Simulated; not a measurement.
## Notes on RbTeAu

```
CELL_PARAMETERS angstrom
6.03328 0.00000 0.00000
0.00000 5.16122 0.00000
0.00000 0.00000 7.32308
ATOMIC_POSITIONS crystal
Te 0.25000 0.00000 0.29650
Te 0.75000 0.00000 0.70350
Au 0.00000 0.00000 0.00000
Au 0.50000 0.00000 0.00000
Rb 0.25000 0.50000 0.70730
Rb 0.75000 0.50000 0.29270
```

Level: r2SCAN, no spin polarisation; 500 eV; 4×5×4 Γ-centred mesh; gaussian occupations (width 0.0658 eV); the program, fixed geometry.

(1) Which atom feels the largest force, and which way?

(2) Is it stable against the elements?

(3) What do density and ELF say about some of the short contacts?

(4) What is the band gap?

(5) Which element gives electrons and which takes them?

Origin: a database entry at a rescaled volume. Caveats: no spin-orbit coupling, which can shift this gap by tenths of an eV.

Answers

(1) The largest is on Te1 (and as large on other atoms): 0.28 eV/Å, components (0.00, 0.00, -0.28). It makes 35° with the line to a nearest neighbour, Au3 at 2.64 Å, pointing towards it.

(2) -0.79 eV an atom against the elements' usual phases (free molecules for gases, crystals otherwise, with no correction for O₂ or N₂), so it is bound against them; other compounds may still compete. Relaxing would lower it.

(3) Te–Au at 2.64 Å: least valence density 0.50 e/Å³ and ELF 0.47 there. Au–Au at 3.02 Å: least valence density 0.23 e/Å³ and ELF 0.18 there. Rb–Au at 3.68 Å: least valence density 0.05 e/Å³ and ELF 0.03 there. Both are smooth PAW fields, read partly inside the augmentation spheres.

(4) The gap is 1.32 eV, direct at the points sampled. A semilocal functional usually gives too small a gap.

(5) Bader charges in e: Rb +0.82, Te -0.48, Au -0.34. In the mean Rb gives up most and Te takes most.

The run behind this (6 atoms in its input) took 2.2 min on one thread (processor not recorded). The program was a development build.
